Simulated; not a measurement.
The system is NbIr.

```xyz
2
Lattice="2.8503 0.0000 0.0000 0.0000 2.8503 0.0000 0.0000 0.0000 3.8610" Properties=species:S:1:pos:R:3 pbc="T T T"
Ir    0.0000    0.0000    0.0000
Nb    1.4252    1.4252    1.9305
```

```yaml
Program: an electronic-structure code
Task: single point
Functional: PBE
Potentials_or_basis: all-electron LAPW, scalar-relativistic
Cutoff: 251 eV (chosen from the basis error)
Basis_error_allowed: 0.001 eV/atom
k_mesh: 9 × 9 × 7
Occupations: fermi-dirac, width 0.05 eV
Spin: no spin polarisation
```

On this cell: pressure 6.2 GPa; largest force under 0.003 eV/Å; band gap on the k mesh none (metal or under the smearing width).

The same run follows on a disturbed copy (atoms moved at random, drawn with an rms of 0.05 Å):

```
CELL_PARAMETERS angstrom
2.85035 0.00000 0.00000
0.00000 2.85035 0.00000
0.00000 0.00000 3.86100
ATOMIC_POSITIONS crystal
Ir 0.00211 0.99702 0.99892
Nb 0.50037 0.51114 0.49203
```

**Question.** What changes?

**Answer.** The energy (extrapolated to zero smearing) moves by +3.9 meV/atom; pressure 6.4 GPa; largest force 0.340 eV/Å; band gap on the k mesh none (metal or under the smearing width).

Forces in eV/Å, atoms in the order of the input:
```
Ir  -0.026  0.209 -0.267
Nb   0.026 -0.209  0.267
```

Stress tensor (GPa, compression positive):
```
 5.70  0.00  0.02
 0.00  5.64 -0.18
 0.02 -0.18  7.94
```

Cost: of two timed runs behind this (PBE single point; inputs of 2 atoms), the shorter took 32 s of wall time and the longer 5 min, on one thread of AMD EPYC 7R43 (Zen 3). Launch command: `dft run input.yaml --threads 1 --pin off --max-ram 3072MiB --backend cpu --events-out ev --progress --plain --runs-dir out`. The hosts were shared, so the times are rough. The program was a development build.
